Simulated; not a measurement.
## A series in volume scale on Re

Results calculated with an electronic-structure code, not measured. Periodic Kohn-Sham DFT of a crystal at fixed atoms, scaled to volume_scale times the given cell; pressure positive in compression, energy less spherical unpolarised free atoms, largest_vzz the field gradient of largest size among the nuclei.

The cell before it is scaled or strained (space group R-3m, No. 166):
```
CELL_PARAMETERS angstrom
1.38390 0.79900 6.69860
-1.38390 0.79900 6.69860
0.00000 -1.59800 6.69860
ATOMIC_POSITIONS crystal
Re 0.00000 0.00000 0.00000
Re 0.22217 0.22217 0.22217
Re 0.77783 0.77783 0.77783
```

Settings of every row: method frozen-core PAW; functional PBE; relativity scalar; k mesh 15x15x15; filling fermi-dirac; smearing width 0.05 eV; wave cutoff 420 eV; paw set soft_2.

Atom start moment: 0 on all atoms.

Limits: field gradient without spin-orbit coupling on heavy atoms; no gap: field gradients move with the k mesh; no spin-orbit coupling on heavy atoms; the cell comes from a prototype or a list of computed structures and needn't be the stable phase.

| row | volume scale | V (Å³/atom) | largest V_zz (1e21 V/m^2) | pressure (GPa) |
| --- | --- | --- | --- | --- |
| 1 | 0.94 | 13.925 | -8.737 | 30.52 |
| 2 | 0.96 | 14.221 | ? | ? |
| 3 | 0.98 | 14.517 | -8.443 | 11.602 |
| 4 | 0.99 | 14.666 | -8.361 | 7.476 |
| 5 | 1 | 14.814 | -8.274 | 3.567 |
| 6 | 1.01 | 14.962 | -8.182 | -0.137 |
| 7 | 1.02 | 15.11 | -8.086 | -3.644 |
| 8 | 1.04 | 15.406 | -7.887 | -10.112 |
| 9 | 1.06 | 15.703 | -7.68 | -15.909 |

Question: what largest V_zz and pressure should row 2 give?

Worked fit of largest V_zz. Take t = volume scale − 1. The shown rows have t = -0.06, -0.02, -0.01, 0, 0.01, 0.02, 0.04, 0.06. Least squares give largest V_zz = −8.2725 + 8.839 × t + 17.98 × t² 1e21 V/m^2; a straight line predicts inner rows, each left out in turn, worse (root mean square 0.021 against 0.0026 1e21 V/m^2). The rows lie off it by 0.001, -0.001, -0.002, -0.001, 0.000, 0.003, 0.003, -0.003. The withheld row has t = -0.04, so the fit gives −8.2725 + 8.839 × (-0.04) + 17.98 × (-0.04)² = -8.597 1e21 V/m^2.

The calculation gave -8.592 1e21 V/m^2. The fit lies 0.005 1e21 V/m^2 (0.47 % of the column's range) below it; its largest miss of a shown row is 0.003 1e21 V/m^2.

Worked fit of pressure. Take u = (V_r/V)^(2/3) − 1 with V_r = 14.888 Å³ an atom, which is twice the finite (Eulerian) strain; such expansions in the strain, on which the Birch-Murnaghan equation of state is built, carry the rest volume and the bulk modulus. The shown rows have u = 0.04559, 0.01697, 0.01007, 0.00333, -0.0033, -0.00982, -0.02254, -0.03491. Least squares give pressure = 1.6807 + 559.417 × u + 1600.34 × u² GPa; a straight line predicts inner rows, each left out in turn, worse (root mean square 0.83 against 0.02 GPa). The rows lie off it by 0.009, -0.033, 0.000, 0.006, 0.011, 0.014, 0.004, -0.011 (root mean square 0.014 GPa). The pressure vanishes at u = -0.0030, or V = 14.96 Å³ an atom, and there the bulk modulus at fixed shape and fractions is B = −V dP/dV = (2/3)(1 + u) dP/du = 365 GPa. Letting shape and atoms relax would as a rule lower it, by much in layered, chain or molecular crystals. The withheld row has u = 0.03103, so the fit gives 1.6807 + 559.417 × (0.03103) + 1600.34 × (0.03103)² = 20.580 GPa.

The calculation gave 20.552 GPa. The fit lies 0.028 GPa (0.06 % of the column's range) above it; its largest miss of a shown row is 0.033 GPa.

Run times: 9 timed runs behind this (inputs of 3 atoms) took 12 to 43 s of wall time each (median 18 s), on one thread of Intel Xeon Platinum 8375C (Ice Lake) or Intel Xeon Platinum 8488C (Sapphire Rapids). Launch command: `dft run input.yaml --threads 1 --pin off --max-ram 6144MiB --backend cpu --events-out ev --progress --plain --runs-dir out`. The hosts were shared with other jobs. The program was a development build.
